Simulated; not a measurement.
**LiNbO2: an elastic constant from a strain scan**

Computed with DFT r2SCAN, scalar-relativistic, plane waves, PAW. Settings: plane waves to 500 eV, k-mesh 12×12×4 (Γ-centred), Gaussian smearing 0.05 eV. No spin polarisation. Energies are free energies at this smearing, counted from the undisturbed cell; pressure is positive in compression.

The starting cell (relaxed at this level; it needn't be the usual structure):

```yaml
crystal:
  lattice:
    - [2.90335, 0.00000, 0.00000]
    - [-1.45168, 2.51438, 0.00000]
    - [0.00000, 0.00000, 10.43531]
  atoms:
    - { symbol: Li, position: [0.00000, 0.00000, 0.00000] }
    - { symbol: Li, position: [0.00000, 0.00000, 0.50000] }
    - { symbol: Nb, position: [0.33333, 0.66667, 0.75000] }
    - { symbol: Nb, position: [0.66667, 0.33333, 0.25000] }
    - { symbol: O, position: [0.33333, 0.66667, 0.12318] }
    - { symbol: O, position: [0.66667, 0.33333, 0.62318] }
    - { symbol: O, position: [0.33333, 0.66667, 0.37682] }
    - { symbol: O, position: [0.66667, 0.33333, 0.87682] }
```

The cell is strained by ε times the Voigt pattern (0, 0, 0, 0, 0, 1) (xx, yy, zz, yz, xz, xy; engineering shear) with fractional coordinates fixed. The cell holds 8 atoms in V0 = 76.18 Å³. The stress column is τ = (1/V0) dE/dε, got from the stress tensor σ (compression positive) at each point as −det(1 + εP) σ : P(1 + εP)⁻¹, with P the pattern as a tensor.

```
      ε  ΔE (meV/atom)  τ (GPa)
-0.1312         85.905  -21.900
-0.1125         63.268  -18.831
-0.0937         43.959  -15.729
-0.0750         28.201  -12.622
-0.0562         15.853   -9.479
-0.0375          7.063   -6.335
-0.0187          1.757   -3.162
 0.0000          0.000    0.000
 0.0187          1.757    3.162
 0.0375          7.063    6.335
 0.0562         15.853    9.479
 0.0750         28.201   12.622
 0.0937         43.959   15.729
 0.1125         63.268   18.831
 0.1312         85.905   21.900
 0.1500              ?        ?
```

Question: Which combination of elastic constants does this scan measure, and how large is it?

Answer: For small ε, τ = τ0 + Kε with K = pᵀCp, which for this pattern is C66 in the Cartesian frame shown. The parabola through τ at ε = -0.0187, 0 and 0.0187 has slope K = 169 GPa at zero. The energies per cell, E = NΔE, of the same two points give K = 2[E(ε₊)/ε₊ − E(ε₋)/ε₋]/[(ε₊ − ε₋)V0] = 169 GPa, in agreement. These are clamped-ion values.

Question: Predict the withheld row at ε = 0.1500 from the harmonic law, and compare.

Answer: ΔE = V0(τ0 ε + Kε²/2)/N = 113.072 meV/atom and τ = 25.37 GPa. The calculation gives 112.091 meV/atom and 24.97 GPa, a miss of 0.9 % of the harmonic energy, so the harmonic law still holds here.

Forces appear on the atoms along this scan, and letting them relax would lower the energy and soften the response.

Timing: 9 of the runs behind this (r2SCAN single point; inputs of 8 atoms) needed 15 to 19 s of wall time each (median 16 s), on 2 threads of Intel Xeon 6975P-C (Granite Rapids) or Intel Xeon Platinum 8259CL (Skylake/Cascade Lake). Launch command: `dft run input.yaml --threads 2 --pin off --max-ram 5120MiB --backend cpu --events-out ev --progress --plain --runs-dir out`. The hosts were shared, so the times are rough. The program was a development build.
